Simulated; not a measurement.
Geometry optimisation: input, command and trajectory.

```yaml
crystal:
  lattice:
    - [2.4155941491, 1.3946439323, 4.4604226758]
    - [-2.4155941491, 1.3946439323, 4.4604226758]
    - [0.0, -2.7892878645, 4.4604226758]
  atoms:
    - { symbol: Mn, position: [0.1555908901, 0.1555908901, 0.1555908901], spin: 2.67 }
    - { symbol: Mn, position: [0.8444091099, 0.8444091099, 0.8444091099], spin: 2.67 }
    - { symbol: Ni, position: [0.3549968323, 0.3549968323, 0.3549968323], spin: -1.72 }
    - { symbol: Ni, position: [0.6450031677, 0.6450031677, 0.6450031677], spin: -1.72 }
    - { symbol: O, position: [0.2281175191, 0.9475102168, 0.5598100524] }
    - { symbol: O, position: [0.5598100524, 0.2281175191, 0.9475102168] }
    - { symbol: O, position: [0.9475102168, 0.5598100524, 0.2281175191] }
    - { symbol: O, position: [0.7718824809, 0.0524897832, 0.4401899476] }
    - { symbol: O, position: [0.0524897832, 0.4401899476, 0.7718824809] }
    - { symbol: O, position: [0.4401899476, 0.7718824809, 0.0524897832] }
basis:
  ecutwfc: 500
kpoints:
  mp_grid: { grid: [6, 6, 6] }
hamiltonian:
  xc: r2scan
scf:
  occupations: { method: gaussian, width: 0.02 }
output:
  forces: true
  stress: true
  eigenvalues: true
  populations: true
magnetization:
  spin_polarized: true
relax:
  adjacent_minimum: "off"
  f_tol: 0.01
  max_steps: 30
  cell: { stress_tol: 0.1, fix: [volume] }
```

```bash
dft run input.yaml --threads 2 --pin off --max-ram 5120MiB --backend cpu --events-out ev --progress --plain --runs-dir out
```

Level of theory: DFT r2SCAN, scalar-relativistic, plane waves, PAW.

The volume is held at 0.97 times that of the relaxed cell.

Of 6 frames 5 are shown, positions in Å and forces in eV/Å; the SCF threshold varies from step to step. Steps run on the plane waves of an earlier cell, with a Pulay correction in the pressure. The basis is chosen afresh for the last frame, the zero of the energies, and at times for earlier ones too; energy and pressure can step there, also at an unchanged geometry. Where two frames share a geometry here, they differ by under 2 meV/atom and 0.3 GPa.

```xyz
10
Lattice="2.4156 1.3946 4.4604 -2.4156 1.3946 4.4604 0.0000 -2.7893 4.4604" Properties=species:S:1:pos:R:3:forces:R:3 pbc="T T T" step=1 free_energy_over_end_meV_per_atom=0.59 pressure_GPa=7.67
Mn    0.0000    0.0000    2.0820    0.0000    0.0000   -0.0901
Mn    0.0000    0.0000   11.2993    0.0000    0.0000    0.0901
Ni    0.0000    0.0000    4.7503    0.0000    0.0000   -0.0251
Ni    0.0000    0.0000    8.6310    0.0000    0.0000    0.0251
O    -1.7378    0.0781    7.7408    0.1102   -0.0270    0.1654
O     0.8012   -1.5440    7.7408   -0.0317    0.1090    0.1654
O     0.9365    1.4659    7.7408   -0.0785   -0.0819    0.1654
O     1.7378   -0.0781    5.6405   -0.1102    0.0270   -0.1654
O    -0.9365   -1.4659    5.6405    0.0785    0.0819   -0.1654
O    -0.8012    1.5440    5.6405    0.0317   -0.1090   -0.1654
10
Lattice="2.4174 1.3957 4.4536 -2.4174 1.3957 4.4536 0.0000 -2.7914 4.4536" Properties=species:S:1:pos:R:3:forces:R:3 pbc="T T T" step=2 free_energy_over_end_meV_per_atom=0.20 pressure_GPa=7.36
Mn    0.0000    0.0000    2.0783    0.0000    0.0000   -0.0895
Mn    0.0000    0.0000   11.2826    0.0000    0.0000    0.0895
Ni    0.0000    0.0000    4.7421    0.0000    0.0000   -0.0162
Ni    0.0000    0.0000    8.6188    0.0000    0.0000    0.0162
O    -1.7373    0.0770    7.7322    0.0587   -0.0091    0.0893
O     0.8019   -1.5431    7.7322   -0.0215    0.0554    0.0893
O     0.9354    1.4660    7.7322   -0.0372   -0.0463    0.0893
O     1.7373   -0.0770    5.6287   -0.0587    0.0091   -0.0893
O    -0.9354   -1.4660    5.6287    0.0372    0.0463   -0.0893
O    -0.8019    1.5431    5.6287    0.0215   -0.0554   -0.0893
10
Lattice="2.4186 1.3964 4.4494 -2.4186 1.3964 4.4494 0.0000 -2.7927 4.4494" Properties=species:S:1:pos:R:3:forces:R:3 pbc="T T T" step=3 free_energy_over_end_meV_per_atom=0.01 pressure_GPa=7.01
Mn    0.0000    0.0000    2.0727    0.0000    0.0000   -0.0433
Mn    0.0000    0.0000   11.2756    0.0000    0.0000    0.0433
Ni    0.0000    0.0000    4.7356    0.0000    0.0000   -0.0158
Ni    0.0000    0.0000    8.6127    0.0000    0.0000    0.0158
O    -1.7357    0.0770    7.7284   -0.0035   -0.0033   -0.0003
O     0.8012   -1.5416    7.7284    0.0046   -0.0014   -0.0003
O     0.9345    1.4646    7.7284   -0.0011    0.0047   -0.0003
O     1.7357   -0.0770    5.6199    0.0035    0.0033    0.0003
O    -0.9345   -1.4646    5.6199    0.0011   -0.0047    0.0003
O    -0.8012    1.5416    5.6199   -0.0046    0.0014    0.0003
10
Lattice="2.4187 1.3964 4.4489 -2.4187 1.3964 4.4489 0.0000 -2.7929 4.4489" Properties=species:S:1:pos:R:3:forces:R:3 pbc="T T T" step=4 free_energy_over_end_meV_per_atom=0.01 pressure_GPa=7.01
Mn    0.0000    0.0000    2.0715    0.0000    0.0000   -0.0332
Mn    0.0000    0.0000   11.2752    0.0000    0.0000    0.0332
Ni    0.0000    0.0000    4.7332    0.0000    0.0000    0.0063
Ni    0.0000    0.0000    8.6135    0.0000    0.0000   -0.0063
O    -1.7361    0.0771    7.7275    0.0070   -0.0019    0.0038
O     0.8013   -1.5420    7.7275   -0.0018    0.0071    0.0038
O     0.9348    1.4650    7.7275   -0.0052   -0.0051    0.0038
O     1.7361   -0.0771    5.6192   -0.0070    0.0019   -0.0038
O    -0.9348   -1.4650    5.6192    0.0052    0.0051   -0.0038
O    -0.8013    1.5420    5.6192    0.0018   -0.0071   -0.0038
10
Lattice="2.4186 1.3964 4.4495 -2.4186 1.3964 4.4495 0.0000 -2.7927 4.4495" Properties=species:S:1:pos:R:3:forces:R:3 pbc="T T T" step=6 free_energy_over_end_meV_per_atom=0.00 pressure_GPa=6.98
Mn    0.0000    0.0000    2.0702    0.0000    0.0000   -0.0085
Mn    0.0000    0.0000   11.2783    0.0000    0.0000    0.0085
Ni    0.0000    0.0000    4.7332    0.0000    0.0000    0.0041
Ni    0.0000    0.0000    8.6153    0.0000    0.0000   -0.0041
O    -1.7355    0.0773    7.7286    0.0002   -0.0016   -0.0010
O     0.8008   -1.5416    7.7286    0.0013    0.0009   -0.0010
O     0.9347    1.4644    7.7286   -0.0015    0.0007   -0.0010
O     1.7355   -0.0773    5.6199   -0.0002    0.0016    0.0010
O    -0.9347   -1.4644    5.6199    0.0015   -0.0007    0.0010
O    -0.8008    1.5416    5.6199   -0.0013   -0.0009    0.0010
```

It took 4.2 min on 2 threads of Intel(R) Xeon(R) Processor @ 2.70GHz (shared host), peak memory 1.1 GiB.

The state reached may not be the lowest one.